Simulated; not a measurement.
Input and command of a calculation (plane waves; scalar-relativistic PAW potentials unless the input names others):

```yaml
crystal:
  lattice:
    - [0.0, 3.4484648, 3.4484648]
    - [3.4484648, 0.0, 3.4484648]
    - [3.4484648, 3.4484648, 0.0]
  atoms:
    - { symbol: Ba, position: [0.0, 0.0, 0.0] }
    - { symbol: Te, position: [0.5, 0.5, 0.5] }
basis:
  ecutwfc: 420
kpoints:
  mp_grid: { grid: [8, 7, 9] }
hamiltonian:
  xc: pbe
scf:
  occupations: { method: gaussian, width: 0.02 }
  max_iter: 60
output:
  forces: true
  eigenvalues: true
  stress: true
```

```bash
dft run input.yaml --threads 1 --pin off --max-ram 1331MiB --backend cpu --events-out ev --progress --plain --runs-dir out
```

Abridged log:
```
Warning: crystal.symmetry: narrowed to the stabiliser of the k-point mesh — unitary ops 48 → 2; excluded 46 operations that carry a point of the 8×7×9 mesh (shift [0, 0, 0]) off the mesh (the run samples exactly the mesh kpoints.mp_grid names, as under crystal.symmetry.detect: false, and its converged state has the mesh's symmetry, not the crystal's; ε∞, the Born charges and the force constants of a linear response (`dielectric:` by the response, `phonons.method: dfpt`) are averaged over those of the crystal's operations that the state keeps within a tolerance, where `mesh_tensors`, `unaverage ...
Basis set: ecut = 420 eV, 1639 PW (Γ), exchange–correlation on 72×72×72 points (8 copies of the dense FFT grid, shifted against one another)
Bands: 17, of which v1, the nominal top of the filled ones, is band 13 counted from 1 (12 counted from 0)
Symmetry: 2 space group operations
k-points: 253 of 504
SCF iter   1: F=—  HF=-12933.095647 eV  |F-HF|=—  |Δ(HF+E_count)|=         —  Δρ=7.55e-4  dr2=1.24e-3  ethr=1.77e-3  ⟨swp⟩=10.3  Hψ=29390  notcnv=0
SCF iter   2: F=—  HF=-12933.094804 eV  |F-HF|=—  |Δ(HF+E_count)|=   8.43e-4  Δρ=2.06e-4  dr2=3.10e-5  ethr=4.77e-6  ⟨swp⟩=2.8  Hψ=11050  notcnv=0
SCF iter   3: F=—  HF=-12933.094847 eV  |F-HF|=—  |Δ(HF+E_count)|=   4.26e-5  Δρ=8.67e-5  dr2=3.67e-6  ethr=1.19e-7  ⟨swp⟩=2.2  Hψ=6603  notcnv=0
SCF iter   4: F=—  HF=-12933.094859 eV  |F-HF|=—  |Δ(HF+E_count)|=   1.21e-5  Δρ=1.51e-5  dr2=1.17e-7  ethr=1.41e-8  ⟨swp⟩=2.3  Hψ=6554  notcnv=0
SCF iter   5: F=-12933.094859 eV  HF=-12933.094859 eV  |F-HF|=8.00e-10  |Δ(HF+E_count)|=   3.62e-7  Δρ=2.65e-6  dr2=7.32e-9  ethr=4.52e-10  ⟨swp⟩=2.4  Hψ=7572  notcnv=0
SCF iter   6: F=-12933.094859 eV  HF=-12933.094859 eV  |F-HF|=2.18e-10  |Δ(HF+E_count)|=   4.69e-9  Δρ=4.40e-7  dr2=8.26e-11  ethr=2.82e-11  ⟨swp⟩=2.2  Hψ=16367  notcnv=0
SCF 1 converged in 6 iterations: F = -12933.094859 eV  dr2 = 8.26e-11
SCF converged after 6 iterations
Free energy (F): -12933.094859 eV
Harris-Foulkes:  -12933.094859 eV  (|F-HF|=2.18e-10)
Internal energy: -12933.094859 eV  (E = F + TS)
E sigma→0 (E₀):  -12933.094859 eV
Fermi energy:    7.635632 eV
--- Forces (eV/Å), atoms counted from 1 ---
  atom   1  Ba     0.00000000     0.00000000     0.00000000
  atom   2  Te     0.00000000     0.00000000     0.00000000
--- Stress (GPa, compression-positive) ---
        2.410946       0.000161       0.000577
        0.000161       2.410541       0.000127
        0.000577       0.000127       2.411237
  P = ⅓ Tr σ = 2.4109 GPa (24.109 kbar)
```

One setting here is unusual or wrong in general: a mesh that breaks the symmetry (kpoints.mp_grid.grid: [8, 8, 8] → [8, 7, 9]). For this cell it did little harm to the result: the run converged in 6 SCF iterations (reference: 6) with an energy at zero smearing 0.01 meV/atom below the reference's, pressure 2.41 GPa, largest force 0.000 eV/Å, gap on the mesh 1.55 eV. The program drops the symmetry operations that the mesh breaks, which leaves more k-points to solve, 253 here. A reference run from the same start on usual settings converged with pressure 2.41 GPa, largest force 0.000 eV/Å, gap on the mesh 1.51 eV.

Run times: of two timed runs behind this (inputs of 2 atoms), the shorter took 7.1 s of wall time and the longer 40 s, on one thread (processor not recorded). For example: PBE single point, 7.1 s. The program was a development build.
